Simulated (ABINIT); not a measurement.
Runs of ABINIT 10.8.3 (patched build) on AlP. It takes space group F-43m (No. 216, cubic). The conventional cell has a = 5.451 Å, b = 5.451 Å, c = 5.451 Å, α = 90.00°, β = 90.00°, γ = 90.00°. P (site symmetry -43m) is surrounded by 4 Al at 2.36 Å. Al (site symmetry -43m) is surrounded by 4 P at 2.36 Å. 

```csv
task,level,potentials or basis,k mesh,cutoff (eV),smearing,fine-grid cutoff,most SCF steps,gap on the mesh (eV),pressure (GPa),V0 of scaled cells (Å³/atom),B0 (GPa)
equation of state,PBEsol,JTH PAW PBE v2.0,8 × 8 × 8,544,fermi-dirac 0.05 eV,1088.46 eV,-,-,-,20.52,87
equation of state,LDA,JTH PAW LDA v2.0,8 × 8 × 8,544,fermi-dirac 0.05 eV,1088.46 eV,-,-,-,20.04,90
single point,PBE0,SPMS NC PBE v1.0,6 × 6 × 6,381,fixed,-,60,2.94,1.0,-,-
band structure,r2SCAN,JTH PAW PBE v2.0,8 × 8 × 8,653,fermi-dirac 0.05 eV,1251.72 eV,-,(c),(b),-,-
band structure,TB-mBJ,JTH PAW LDA v2.0,8 × 8 × 8,653,fermi-dirac 0.05 eV,1251.72 eV,-,2.38,-,-,-
band structure,PBEsol,JTH PAW PBE v2.0,8 × 8 × 8,544,fermi-dirac 0.05 eV,1088.46 eV,-,1.42,(a),-,-
band structure,LDA,JTH PAW LDA v2.0,8 × 8 × 8,544,fermi-dirac 0.05 eV,1088.46 eV,-,1.44,(d),-,-
```

Alike in all rows: no spin polarisation; cell as given.

Task: Fill in the values left out.

Result: (a) 1.2; (b) 1.1; (c) 1.92; (d) -0.9.

Caveats: the PAW data sets were made with another functional, which shifts forces and pressure a little (some runs); pressures at fixed basis lie under the slope of the energies (some runs); the potentials were made for another functional, which shifts forces and pressure (some runs); the constant c of TB-mBJ comes from the pseudo density here, which moves gaps by up to 0.3 eV between sets of potentials (some runs).

A k mesh can miss the band edges.

Runs at the PBE level aren't shown here.

Wall times with 2 atoms in the input: LDA band structure, 27 s on one thread; PBEsol band structure, 33 s on one thread; LDA equation of state, 44 s on one thread; PBEsol equation of state, 59 s on one thread; r2SCAN band structure, 2.8 min on one thread; TB-mBJ band structure, 3.7 min on one thread; PBE0 single point, 4.5 min on 8 MPI ranks. They ran on Arm Neoverse V2 or Intel Xeon 6975P-C (Granite Rapids). Launch command of the longest: `mpirun --bind-to none -np 8 abinit run.abi > log 2>&1`. Each time covers all that its run computed. The hosts were shared with other jobs.
